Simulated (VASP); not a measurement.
SbPb under changes of volume

One of the cells (30.949 Å³/atom); the others are scaled copies at fixed shape and fractional positions:

```
Pb Sb
1.0
     2.08957   -2.69808    0.00000
     2.08957    2.69808    0.00000
     0.00000    0.00000    5.48959
Pb Sb
1 1
Direct
  0.00000 0.00000 0.00000
  0.50000 0.50000 0.50000
```

The cell comes from a database or a generator and needn't be the stable form of this composition.

* Program: VASP 6.6.1
* Functional: PBE
* Potentials or basis: VASP PAW PBE potentials, release 64 (Pb_d, Sb)
* Cutoff: 520 eV
* k mesh: 8 × 8 × 5
* Occupations: fermi-dirac, width 0.05 eV
* Spin: no spin polarisation

```tsv
volume (Å³/atom)	energy over the lowest point (meV/atom)	pressure (GPa)
28.522	?	?
29.129	2.64	1.2
29.736	0.00	0.2
30.949	5.54	-1.6
31.556	12.93	-2.3
32.163	22.97	-3.0
```

Q: What does the run at 28.522 Å³/atom give?

A: Energy over the lowest point 9.52 meV/atom; pressure 2.4 GPa.

Worked out: A Birch-Murnaghan fit of order 3 (a polynomial in V^(-2/3)) to the other rows has its minimum at 29.85 Å³/atom with B0 = V·E''(V) = 47 GPa and B' = 4.7 at fixed shape and positions, which overstates the stiffness. It gives 9.49 meV/atom at 28.522 Å³/atom, against the run's 9.52, and -dE/dV = 2.4 GPa, against 2.4.

Energies are extrapolated to zero smearing.

Time and hardware: 6 timed runs behind this (PBE equation of state; inputs of 2 atoms) took 28 to 40 s of wall time each (median 30 s), on one MPI rank of Intel Xeon 6975P-C (Granite Rapids). Launch command: `mpirun -np 1 vasp_std > vasp.out`. The hosts were shared with other jobs.
